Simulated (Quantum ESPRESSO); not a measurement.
# HoAg (Pm-3m) in Quantum ESPRESSO: single point with PBE

Aim: the single point of HoAg with PBE.

Everything below comes from runs of Quantum ESPRESSO 7.5. Logs are shortened: lines on timing, memory, paths and dates and some standing lists are left out, and cuts for length are marked.

## Step 1: The crystal as given

It takes space group Pm-3m (No. 221, cubic). Conventional cell: a = 3.600 Å, b = 3.600 Å, c = 3.600 Å, α = 90.00°, β = 90.00°, γ = 90.00°. Ho (site symmetry m-3m) has 8 Ag at 3.12 Å as nearest neighbours. Ag (site symmetry m-3m) is surrounded by 8 Ho at 3.12 Å.

## Step 2: Single point, PBE, collinear spin, ferromagnetic start

Input file pw.in:

```
&CONTROL
  calculation = 'scf'
  prefix = 'pwscf'
  outdir = './tmp'
  pseudo_dir = './pseudo'
  tprnfor = .true.
  tstress = .true.
  disk_io = 'nowf'
/
&SYSTEM
  ibrav = 0
  nat = 2
  ntyp = 2
  ecutwfc = 60
  ecutrho = 440
  nbnd = 31
  occupations = 'smearing'
  smearing = 'fd'
  degauss = 0.00367493
  nspin = 2
  starting_magnetization(1) = 0.2619
  starting_magnetization(2) = 0
/
&ELECTRONS
  conv_thr = 4d-10
  electron_maxstep = 120
  mixing_beta = 0.3
/
ATOMIC_SPECIES
Ho   164.9303 Ho.paw.z_21.atompaw.wentzcovitch.v1.2.upf
Ag   107.8682 Ag_ONCV_PBE-1.0.oncvpsp.upf
CELL_PARAMETERS angstrom
   3.6000000000    0.0000000000    0.0000000000
   0.0000000000    3.6000000000    0.0000000000
   0.0000000000    0.0000000000    3.6000000000
ATOMIC_POSITIONS crystal
Ho     0.5000000000    0.5000000000    0.5000000000
Ag     0.0000000000    0.0000000000    0.0000000000
K_POINTS automatic
7 7 7 0 0 0
```

Potentials or basis: SSSP 1.3 efficiency PBE.

The run is started by

```
$ OMP_NUM_THREADS=1 pw.x -in pw.in > pw.out
```

pw.out:

```text
This program is part of the open-source Quantum ESPRESSO suite
     for quantum simulation of materials; please cite
         "P. Giannozzi et al., J. Phys.:Condens. Matter 21 395502 (2009);
         "P. Giannozzi et al., J. Phys.:Condens. Matter 29 465901 (2017);
         "P. Giannozzi et al., J. Chem. Phys. 152 154105 (2020);
     in publications or presentations arising from this work. More details at

     file Ho.paw.z_21.atompaw.wentzcovitch.v1.2.upf: wavefunction(s)  6S 0P 5D 0D 4F 0F renormalized
     Message from routine setup:
     using ibrav=0 with symmetry is DISCOURAGED, use correct ibrav instead

     G-vector sticks info
     --------------------
     sticks:   dense  smooth     PW     G-vecs:    dense   smooth      PW
     Sum        1617     885    261                49029    19837    3191

     Using Slab Decomposition

     bravais-lattice index     =            0
     lattice parameter (alat)  =       6.8030  a.u.
     unit-cell volume          =     314.8503 (a.u.)^3
     number of atoms/cell      =            2
     number of atomic types    =            2
     number of electrons       =        40.00
     number of Kohn-Sham states=           31
     kinetic-energy cutoff     =      60.0000  Ry
     charge density cutoff     =     440.0000  Ry
     scf convergence threshold =      4.0E-10
     mixing beta               =       0.3000
     number of iterations used =            8  plain     mixing
     Exchange-correlation= PBE
                           (   1   4   3   4   0   0   0)

     celldm(1)=   6.803014  celldm(2)=   0.000000  celldm(3)=   0.000000
     celldm(4)=   0.000000  celldm(5)=   0.000000  celldm(6)=   0.000000

     crystal axes: (cart. coord. in units of alat)
               a(1) = (   1.000000   0.000000   0.000000 )
               a(2) = (   0.000000   1.000000   0.000000 )
               a(3) = (   0.000000   0.000000   1.000000 )

     reciprocal axes: (cart. coord. in units 2 pi/alat)
               b(1) = (  1.000000  0.000000  0.000000 )
               b(2) = (  0.000000  1.000000  0.000000 )
               b(3) = (  0.000000  0.000000  1.000000 )

     PseudoPot. # 1 for Ho read from file:
     Ho.paw.z_21.atompaw.wentzcovitch.v1.2.upf
     Pseudo is Projector augmented-wave + core cor, Zval = 21.0
     Generated using ATOMPAW code
     Shape of augmentation charge: BESSEL
     Using radial grid of 1114 points,  8 beta functions with:
                l(1) =   0
                l(2) =   0
                l(3) =   1
                l(4) =   1
                l(5) =   2
                l(6) =   2
                l(7) =   3
                l(8) =   3
     Q(r) pseudized with 0 coefficients

     PseudoPot. # 2 for Ag read from file:
     Ag_ONCV_PBE-1.0.oncvpsp.upf
     Pseudo is Norm-conserving, Zval = 19.0
     Generated using ONCVPSP code by D. R. Hamann
     Using radial grid of 1398 points,  6 beta functions with:
                l(1) =   0
                l(2) =   0
                l(3) =   1
                l(4) =   1
                l(5) =   2
                l(6) =   2

     atomic species   valence    mass     pseudopotential
     Ho               21.00   164.93030     Ho( 1.00)
     Ag               19.00   107.86820     Ag( 1.00)

     Starting magnetic structure
     atomic species   magnetization
     Ho              0.262
     Ag              0.000

     48 Sym. Ops., with inversion, found

   Cartesian axes

     site n.     atom                  positions (alat units)
         1        Ho     tau(   1) = (   0.5000000   0.5000000   0.5000000  )
         2        Ag     tau(   2) = (   0.0000000   0.0000000   0.0000000  )

     number of k points=    20  Fermi-Dirac smearing, width (Ry)=  0.0037
                       cart. coord. in units 2pi/alat
        k(    1) = (   0.0000000   0.0000000   0.0000000), wk =   0.0029155
        k(    2) = (   0.0000000   0.0000000   0.1428571), wk =   0.0174927
        k(    3) = (   0.0000000   0.0000000   0.2857143), wk =   0.0174927
        k(    4) = (   0.0000000   0.0000000   0.4285714), wk =   0.0174927
        k(    5) = (   0.0000000   0.1428571   0.1428571), wk =   0.0349854
        k(    6) = (   0.0000000   0.1428571   0.2857143), wk =   0.0699708
[... 12 lines left out ...]
        k(   19) = (   0.2857143   0.4285714   0.4285714), wk =   0.0699708
        k(   20) = (   0.4285714   0.4285714   0.4285714), wk =   0.0233236

     Dense  grid:    49029 G-vectors     FFT dimensions: (  45,  45,  45)

     Smooth grid:    19837 G-vectors     FFT dimensions: (  36,  36,  36)

     Generating pointlists ...
     new r_m :   0.3572 (alat units)  2.4303 (a.u.) for type    1
     new r_m :   0.3572 (alat units)  2.4303 (a.u.) for type    2

     Initial potential from superposition of free atoms

     starting charge      39.9954, renormalised to      40.0000
     Starting wfcs are   42 randomized atomic wfcs

     Self-consistent Calculation

     iteration #  1     ecut=    60.00 Ry     beta= 0.30
     Davidson diagonalization with overlap
     ethr =  1.00E-02,  avg # of iterations =  6.4

     total energy              =   -1116.01535845 Ry
     estimated scf accuracy    <       1.42354100 Ry

     total magnetization       =     2.30 Bohr mag/cell
     absolute magnetization    =     2.36 Bohr mag/cell

     iteration #  2     ecut=    60.00 Ry     beta= 0.30
     Davidson diagonalization with overlap
     ethr =  3.56E-03,  avg # of iterations =  2.6

     total energy              =   -1114.84958951 Ry
     estimated scf accuracy    <      29.71338331 Ry

     total magnetization       =     3.77 Bohr mag/cell
     absolute magnetization    =     3.87 Bohr mag/cell
[... 131 lines left out ...]
     iteration # 16     ecut=    60.00 Ry     beta= 0.30
     Davidson diagonalization with overlap
     ethr =  2.80E-11,  avg # of iterations =  2.0

     total energy              =   -1116.98393526 Ry
     estimated scf accuracy    <          1.8E-09 Ry

     total magnetization       =     3.45 Bohr mag/cell
     absolute magnetization    =     3.54 Bohr mag/cell

     iteration # 17     ecut=    60.00 Ry     beta= 0.30
     Davidson diagonalization with overlap
     ethr =  4.53E-12,  avg # of iterations =  2.3

     Magnetic moment per site  (integrated on atomic sphere of radius R)
     atom   1 (R=0.357)  charge= 18.9813  magn=  3.4825
     atom   2 (R=0.357)  charge= 18.2098  magn= -0.0186

     End of self-consistent calculation

 ------ SPIN UP ------------

          k = 0.0000 0.0000 0.0000 (  2517 PWs)   bands (ev):

   -77.1879 -40.6208 -40.6208 -40.6208 -32.7736  -7.6337  -7.6337  -7.6337
     9.0143   9.9267   9.9267  10.7093  10.7093  10.7093  12.6329  12.6329
    12.6329  13.4410  13.4410  13.4410  13.5640  16.6072  16.6072  20.8568
    20.8568  20.8568  21.7694  21.7694  21.7694  26.6987  29.6548

          k = 0.0000 0.0000 0.1429 (  2485 PWs)   bands (ev):

   -77.1879 -40.6217 -40.6207 -40.6207 -32.7709  -7.6965  -7.6292  -7.6292
     9.3426   9.9680  10.0475  10.6825  10.6825  10.7190  12.6405  12.6420
    12.6420  13.4227  13.4541  13.4541  13.5730  16.5269  16.5478  19.6056
    19.6056  20.8069  20.9139  23.2675  23.2675  27.5954  27.7631

          k = 0.0000 0.0000 0.2857 (  2485 PWs)   bands (ev):

   -77.1878 -40.6239 -40.6205 -40.6205 -32.7649  -7.8345  -7.6193  -7.6193
    10.0636  10.1090  10.4866  10.6251  10.6251  10.7410  12.6601  12.6618
    12.6618  13.3833  13.4858  13.4858  13.5940  15.6090  16.4061  18.4001
    18.4001  20.6593  20.6945  25.2580  25.2580  26.4072  27.8667
[... 108 lines left out ...]
   -77.1875 -40.6249 -40.6249 -40.6231 -32.7401  -7.8754  -7.8742  -7.7654
    10.1710  10.3672  10.3742  10.6955  11.0621  12.6567  12.6578  12.6875
    13.2482  13.4196  13.4290  13.4496  13.7399  15.0275  15.0798  18.7237
    20.0181  20.5240  20.8225  22.8817  23.9513  26.4010  27.3432

          k = 0.4286 0.4286 0.4286 (  2455 PWs)   bands (ev):

   -77.1875 -40.6247 -40.6247 -40.6247 -32.7356  -7.8647  -7.8644  -7.8644
    10.2891  10.3582  10.3582  11.0626  11.0626  12.6776  12.6776  12.6850
    13.3508  13.4276  13.4276  13.4289  14.0111  14.5770  14.5770  18.7577
    20.8447  20.8447  20.9840  23.5143  23.5143  24.9945  27.0543

 ------ SPIN DOWN ----------

          k = 0.0000 0.0000 0.0000 (  2517 PWs)   bands (ev):

   -77.1923 -40.6227 -40.6227 -40.6227 -31.2328  -6.5338  -6.5338  -6.5338
     9.0732   9.9286   9.9286  10.7030  10.7030  10.7030  15.0810  15.4441
    15.4441  15.4441  16.4441  16.4441  16.4441  16.8012  16.8012  21.3406
    21.3406  21.3406  21.9080  21.9080  21.9080  26.8487  29.8665

          k = 0.0000 0.0000 0.1429 (  2485 PWs)   bands (ev):

   -77.1923 -40.6237 -40.6226 -40.6226 -31.2297  -6.6060  -6.5288  -6.5288
     9.4070   9.9730  10.0509  10.6799  10.6799  10.7144  15.0879  15.4130
    15.4598  15.4598  16.4427  16.4570  16.4570  16.7080  16.7455  19.9453
    19.9453  21.1000  21.2902  23.5334  23.5334  27.7428  27.9175

          k = 0.0000 0.0000 0.2857 (  2485 PWs)   bands (ev):

   -77.1922 -40.6258 -40.6225 -40.6225 -31.2228  -6.7638  -6.5177  -6.5177
    10.0764  10.1549  10.5240  10.6301  10.6301  10.7402  15.1040  15.2652
    15.5020  15.5020  15.8374  16.4404  16.4874  16.4874  16.6125  18.7020
    18.7020  20.9563  21.1767  25.5137  25.5137  26.5643  28.0172
[... 108 lines left out ...]
   -77.1920 -40.6268 -40.6268 -40.6250 -31.1943  -6.8080  -6.8066  -6.6835
    10.1823  10.3746  10.3826  10.6995  11.0615  13.5377  14.9852  15.0986
    15.1155  15.4389  15.4486  15.4636  16.5472  16.5894  16.6006  18.9881
    20.1596  20.8407  21.0811  23.3316  24.3395  26.7774  27.6607

          k = 0.4286 0.4286 0.4286 (  2455 PWs)   bands (ev):

   -77.1919 -40.6267 -40.6267 -40.6267 -31.1892  -6.7958  -6.7955  -6.7955
    10.3008  10.3705  10.3705  11.0613  11.0613  13.9650  14.6824  14.6824
    14.9232  15.4450  15.4450  15.4451  16.5472  16.5640  16.5640  18.8633
    21.1604  21.1604  21.2254  23.9097  23.9097  25.3397  27.4712

     the Fermi energy is    15.5637 ev

!    total energy              =   -1116.98393526 Ry
     estimated scf accuracy    <          2.4E-10 Ry
     smearing contrib. (-TS)   =      -0.00468700 Ry
     internal energy E=F+TS    =   -1116.97924826 Ry

     The total energy is F=E-TS. E is the sum of the following terms:
     one-electron contribution =    -320.55648261 Ry
     hartree contribution      =     174.58165455 Ry
     xc contribution           =     -57.64278089 Ry
     ewald contribution        =    -428.55379421 Ry
     one-center paw contrib.   =    -484.80784509 Ry

     total magnetization       =     3.45 Bohr mag/cell
     absolute magnetization    =     3.54 Bohr mag/cell

     convergence has been achieved in  17 iterations

     Forces acting on atoms (cartesian axes, Ry/au):

     atom    1 type  1   force =     0.00000000    0.00000000    0.00000000
     atom    2 type  2   force =     0.00000000    0.00000000    0.00000000

     Total force =     0.000000     Total SCF correction =     0.000000

     Computing stress (Cartesian axis) and pressure

          total   stress  (Ry/bohr**3)                   (kbar)     P=       37.32
   0.00025367   0.00000000   0.00000000           37.32        0.00        0.00
   0.00000000   0.00025367   0.00000000            0.00       37.32        0.00
   0.00000000   0.00000000   0.00025367            0.00        0.00       37.32

=------------------------------------------------------------------------------=
   JOB DONE.
=------------------------------------------------------------------------------=
```

It took 4.2 min on 1 thread of Arm Neoverse N1, shared host; peak memory 0.55 GiB.

Results:

- Free energy: -15197.3406 eV
- Pressure: 3.7 GPa
- Band gap on the k mesh: none (metal or under the smearing width)
- Net moment: 3.45 μB per cell
- Absolute moment: 3.54 μB per cell
- Site moments: Ho +3.48; Ag -0.02 μB
- Valence electrons inside the program's atomic spheres: Ho 18.98; Ag 18.21

Caveat: the magnetic or orbital state may not be the lowest; spin-orbit coupling is left out, which moves the levels of the heavy elements; without U or exact exchange the f levels are misplaced, which can close gaps and shift moments and volumes. The state reached can hang on the start; a lower one may exist.
